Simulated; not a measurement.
**Trends among crystals of one structure type (P6_3mc)**

All 5 crystals share space group P6_3mc (No. 186) and the same kinds of sites, 4 atoms in the primitive cell. They are database entries and needn't be the stable phases. The set is a selection: crystals with an unstable lattice, a very soft shear in a metal or doubtful stress slopes were left out. Cells are relaxed by PAW under the functional.

Quantity: elastic moduli (Hill averages, relaxed ions; θ_D from sound speeds over directions). Level: PBEsol, all-electron LAPW, scalar-relativistic.

```tsv
crystal	cell (conventional)	k mesh	smearing (eV)
CdS	a = 4.124, c = 6.710 Å	6×6×4	none
CdTe	a = 4.585, c = 7.518 Å	6×6×4	none
CuCl	a = 3.717, c = 6.183 Å	6×6×4	none
CuI	a = 4.188, c = 6.895 Å	6×6×4	none
MgSe	a = 4.219, c = 6.785 Å	6×6×4	none
```

Question: Rank them by θ_D, lowest first.
A. CdTe
B. MgSe
C. CuI
D. CdS
E. CuCl

Answer: A (158 K), C (186 K), E (204 K), D (217 K), B (238 K).

All values:

```
crystal  B (GPa)  G (GPa)  C11 (GPa)  C33 (GPa)  C44 (GPa)      ν  θ_D (K)
    CdS     61.3     17.4       85.9       94.8       15.1  0.371      217
   CdTe     41.0     13.8       60.4       70.2       11.5  0.349      158
   CuCl     62.0     11.5       73.9       95.9       10.4  0.413      204
    CuI     49.1     16.7       72.0       88.0       13.8  0.347      186
   MgSe     47.5     14.6       68.9       67.8       13.8  0.361      238
```

Caveats: constants at zero field, no piezoelectric stiffening.

Timing: 5 timed runs behind this (PBEsol elastic-constant; inputs of 4 atoms) took 6.8 to 26 min of wall time each (median 9.3 min), on 2 threads of various AMD EPYC, Arm Neoverse and Intel Xeon processors. Launch command: `dft run input.yaml --threads 2 --pin off --max-ram 5120MiB --backend cpu --events-out ev --progress --plain --runs-dir out`. The hosts were shared, and the program was a development build.
